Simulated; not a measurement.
LuAs:

```
Lu As
1.0
     0.00000    2.83819    2.83819
     2.83819    0.00000    2.83819
     2.83819    2.83819    0.00000
Lu As
1 1
Cartesian
  2.8382 2.8382 2.8382
  0.0000 0.0000 0.0000
```

The cell is a database's computed one.

* Program: an electronic-structure code
* Task: single point
* Functional: PBE
* Potentials or basis: built-in PAW
* Cutoff: 420 eV (not typed: the program's choice for these potentials)
* k mesh: 8 × 8 × 8
* Occupations: fermi-dirac, width 0.05 eV
* Spin: no spin polarisation

On this cell: pressure 0.9 GPa; largest force zero by symmetry; band gap on the k mesh none (metal or under the smearing width).

The same run follows on a disturbed copy (atoms moved at random, drawn with an rms of 0.05 Å):

```
Lu As
1.0
     0.00000    2.83819    2.83819
     2.83819    0.00000    2.83819
     2.83819    2.83819    0.00000
Lu As
1 1
Direct
  0.49746 0.49881 0.50114
  0.00801 0.97832 0.99404
```

**Question.** What does the disturbed cell give?

**Answer.** The energy (extrapolated to zero smearing) moves by +9.8 meV/atom; pressure 1.1 GPa; largest force 0.464 eV/Å; band gap on the k mesh none (metal or under the smearing width).

Forces in eV/Å, atoms in the order of the input:
```
Lu  -0.435  0.053 -0.153
As   0.435 -0.053  0.153
```

Stress tensor (GPa, compression positive):
```
 1.55  0.03 -0.09
 0.03  0.85  0.01
-0.09  0.01  0.93
```

Run times: of two timed runs behind this (PBE single point; inputs of 2 atoms), the shorter took 1.9 s of wall time and the longer 21 s, on one thread of Intel Xeon at 2.3 GHz. Launch command: `dft run input.yaml --threads 1 --pin off --max-ram 3584MiB --backend cpu --events-out ev --progress --plain --runs-dir out`. The hosts were shared, so the times are rough. The program was a development build.
